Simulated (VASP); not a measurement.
Write the native input for VASP 6.6.1 that does the following.

* Task: single point
* Functional: PBE
* Potentials or basis: VASP PAW PBE potentials, release 64 (Ti_sv, Si)
* Cutoff: 520 eV
* k mesh: 10 × 10 × 7
* Occupations: fermi-dirac, width 0.05 eV
* Spin: no spin polarisation
* Further INCAR settings: ALGO = Normal; EDIFF = 1e-07; NBANDS = 15

The structure of TiSi lies in POSCAR:

```
TiSi
1.0
    1.8161780000     -2.1176240000      0.0000000000
    1.8161780000      2.1176240000      0.0000000000
    0.0000000000      0.0000000000      3.8039340000
Ti Si
1 1
Direct
    0.4995610000      0.5087900000     -0.0065090000
    0.0071510000      0.0041520000      0.4894810000
```

The cell comes from a database or a generator and needn't be the stable form of this composition.

The cell isn't the ideal one: atoms moved at random, drawn with an rms of 0.05 Å.

The input as run:

INCAR

```
SYSTEM = TiSi
PREC     = Accurate       ! precision mode
ENCUT    = 520            ! plane-wave cutoff, eV
EDIFF    = 1E-7           ! SCF threshold, eV
ISMEAR   = -1             ! smearing method
SIGMA    = 0.05           ! smearing width, eV
LREAL    = .FALSE.        ! projectors in reciprocal space
LASPH    = .TRUE.         ! aspherical terms in the spheres
NELM     = 80             ! most SCF steps
ALGO     = Normal         ! electronic algorithm
ISIF     = 2              ! what is computed and relaxed
LWAVE    = .FALSE.        ! write WAVECAR
LCHARG   = .TRUE.         ! write CHGCAR
GGA      = PE             ! functional
LELF     = .TRUE.         ! ELF
LVHAR    = .TRUE.       
NBANDS   = 15             ! bands
```

KPOINTS

```
regular mesh
0
G
  10 10 7
  0 0 0
```

Potentials or basis: VASP PAW PBE potentials, release 64 (Ti_sv, Si).

Run with:

```console
$ cat potpaw_PBE.64/Ti_sv/POTCAR potpaw_PBE.64/Si/POTCAR > POTCAR
$ mpirun -np 1 vasp_std > vasp.out
```

It gave:

```
Pressure               : 0.0 GPa
Largest force          : 0.135 eV/Å
Band gap on the k mesh : none (metal or under the smearing width)
```

Run time: 46 s on 1 thread of Intel(R) Xeon(R) 6975P-C (Granite Rapids), with other jobs on the host, peak memory 0.26 GiB.
